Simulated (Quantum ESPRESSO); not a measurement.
Input of a Quantum ESPRESSO 7.5 run:

pw.in

```
&CONTROL
  calculation = 'scf'
  prefix = 'pwscf'
  outdir = './tmp'
  pseudo_dir = './pseudo'
  tprnfor = .true.
  tstress = .true.
  disk_io = 'low'
/
&SYSTEM
  ibrav = 0
  nat = 5
  ntyp = 3
  ecutwfc = 88
  nbnd = 31
  input_dft = 'r2scan'
  occupations = 'smearing'
  smearing = 'fd'
  degauss = 0.00367493
  nosym = .true.
/
&ELECTRONS
  conv_thr = 1d-08
  electron_maxstep = 120
  mixing_beta = 0.5
/
ATOMIC_SPECIES
Pb   207.2000 Pb_ONCV_PBE-1.2.upf
Zr    91.2240 Zr_ONCV_PBE-1.2.upf
O     15.9990 O_ONCV_PBE-1.2.upf
CELL_PARAMETERS angstrom
   4.2089330000    0.0000000000    0.0000000000
   0.0000000000    4.2089330000    0.0000000000
   0.0000000000    0.0000000000    4.2089330000
ATOMIC_POSITIONS crystal
Pb     0.5000000000    0.5000000000    0.5000000000
Zr     0.0000000000    0.0000000000    0.0000000000
O      0.0000000000    0.5000000000    0.0000000000
O      0.0000000000    0.0000000000    0.5000000000
O      0.5000000000    0.0000000000    0.0000000000
K_POINTS automatic
4 4 4 0 0 0
```

bands.in

```
&CONTROL
  calculation = 'bands'
  prefix = 'pwscf'
  outdir = './tmp'
  pseudo_dir = './pseudo'
  disk_io = 'low'
  verbosity = 'high'
/
&SYSTEM
  ibrav = 0
  nat = 5
  ntyp = 3
  ecutwfc = 88
  nbnd = 31
  input_dft = 'r2scan'
  occupations = 'smearing'
  smearing = 'fd'
  degauss = 0.00367493
  nosym = .true.
/
&ELECTRONS
  conv_thr = 1d-08
  electron_maxstep = 120
  mixing_beta = 0.5
  diago_full_acc = .true.
  startingwfc = 'random'
/
ATOMIC_SPECIES
Pb   207.2000 Pb_ONCV_PBE-1.2.upf
Zr    91.2240 Zr_ONCV_PBE-1.2.upf
O     15.9990 O_ONCV_PBE-1.2.upf
CELL_PARAMETERS angstrom
   4.2089330000    0.0000000000    0.0000000000
   0.0000000000    4.2089330000    0.0000000000
   0.0000000000    0.0000000000    4.2089330000
ATOMIC_POSITIONS crystal
Pb     0.5000000000    0.5000000000    0.5000000000
Zr     0.0000000000    0.0000000000    0.0000000000
O      0.0000000000    0.5000000000    0.0000000000
O      0.0000000000    0.0000000000    0.5000000000
O      0.5000000000    0.0000000000    0.0000000000
K_POINTS crystal
60
 0.0000000000  0.0000000000  0.0000000000 1
 0.0000000000  0.0714285714  0.0000000000 1
 0.0000000000  0.1428571429  0.0000000000 1
 0.0000000000  0.2142857143  0.0000000000 1
 0.0000000000  0.2857142857  0.0000000000 1
 0.0000000000  0.3571428571  0.0000000000 1
 0.0000000000  0.4285714286  0.0000000000 1
 0.0000000000  0.5000000000  0.0000000000 1
 0.0714285714  0.5000000000  0.0000000000 1
 0.1428571429  0.5000000000  0.0000000000 1
 0.2142857143  0.5000000000  0.0000000000 1
 0.2857142857  0.5000000000  0.0000000000 1
 0.3571428571  0.5000000000  0.0000000000 1
 0.4285714286  0.5000000000  0.0000000000 1
 0.5000000000  0.5000000000  0.0000000000 1
 0.4545454545  0.4545454545  0.0000000000 1
 0.4090909091  0.4090909091  0.0000000000 1
 0.3636363636  0.3636363636  0.0000000000 1
 0.3181818182  0.3181818182  0.0000000000 1
 0.2727272727  0.2727272727  0.0000000000 1
 0.2272727273  0.2272727273  0.0000000000 1
 0.1818181818  0.1818181818  0.0000000000 1
 0.1363636364  0.1363636364  0.0000000000 1
 0.0909090909  0.0909090909  0.0000000000 1
 0.0454545455  0.0454545455  0.0000000000 1
 0.0000000000  0.0000000000  0.0000000000 1
 0.0357142857  0.0357142857  0.0357142857 1
 0.0714285714  0.0714285714  0.0714285714 1
 0.1071428571  0.1071428571  0.1071428571 1
 0.1428571429  0.1428571429  0.1428571429 1
 0.1785714286  0.1785714286  0.1785714286 1
 0.2142857143  0.2142857143  0.2142857143 1
 0.2500000000  0.2500000000  0.2500000000 1
 0.2857142857  0.2857142857  0.2857142857 1
 0.3214285714  0.3214285714  0.3214285714 1
 0.3571428571  0.3571428571  0.3571428571 1
 0.3928571429  0.3928571429  0.3928571429 1
 0.4285714286  0.4285714286  0.4285714286 1
 0.4642857143  0.4642857143  0.4642857143 1
 0.5000000000  0.5000000000  0.5000000000 1
 0.4545454545  0.5000000000  0.4545454545 1
 0.4090909091  0.5000000000  0.4090909091 1
 0.3636363636  0.5000000000  0.3636363636 1
 0.3181818182  0.5000000000  0.3181818182 1
 0.2727272727  0.5000000000  0.2727272727 1
 0.2272727273  0.5000000000  0.2272727273 1
 0.1818181818  0.5000000000  0.1818181818 1
 0.1363636364  0.5000000000  0.1363636364 1
 0.0909090909  0.5000000000  0.0909090909 1
 0.0454545455  0.5000000000  0.0454545455 1
 0.0000000000  0.5000000000  0.0000000000 1
 0.5000000000  0.5000000000  0.0000000000 1
 0.5000000000  0.5000000000  0.0625000000 1
 0.5000000000  0.5000000000  0.1250000000 1
 0.5000000000  0.5000000000  0.1875000000 1
 0.5000000000  0.5000000000  0.2500000000 1
 0.5000000000  0.5000000000  0.3125000000 1
 0.5000000000  0.5000000000  0.3750000000 1
 0.5000000000  0.5000000000  0.4375000000 1
 0.5000000000  0.5000000000  0.5000000000 1
```

Potentials or basis: SG15 PBE 1.2.

Command:

```console
$ OMP_NUM_THREADS=1 mpirun -n 2 pw.x -nk 2 -in pw.in > pw.out
$ OMP_NUM_THREADS=1 mpirun -n 2 pw.x -nk 2 -in bands.in > bands.out
```

Problem. Estimate the pressure.

Solution. -6.6 GPa.

Problem. Predict the band gap along the path.

Solution. 2.51 eV, indirect (least direct gap 2.80 eV).

Levels at the corners of the path, in eV from the valence-band top:
```
point  band 20  band 21  band 22  band 23  band 24  band 25
    Γ    -0.51    -0.51    -0.51     4.18     4.18     4.18
    X    -0.52    -0.52    -0.29     2.51     4.22     5.20
    M    -1.86    -0.94     0.00     4.39     4.50     4.50
    Γ    -0.51    -0.51    -0.51     4.18     4.18     4.18
    R    -0.02    -0.02    -0.02     5.66     5.66     5.66
    X    -0.52    -0.52    -0.29     2.51     4.22     5.20
    M    -1.86    -0.94     0.00     4.39     4.50     4.50
    R    -0.02    -0.02    -0.02     5.66     5.66     5.66
```

Caveat: the potentials were made for another functional, which shifts forces and pressure; spin-orbit coupling is left out, which as a rule narrows the gap of such compounds by several tenths of an eV. r2SCAN opens gaps a little over a GGA but as a rule still falls short of measured ones.

The r2SCAN band structure behind this (5 atoms in its input) took 6.4 min of wall time on 2 MPI ranks of Arm Neoverse V2. The host was shared with other jobs.
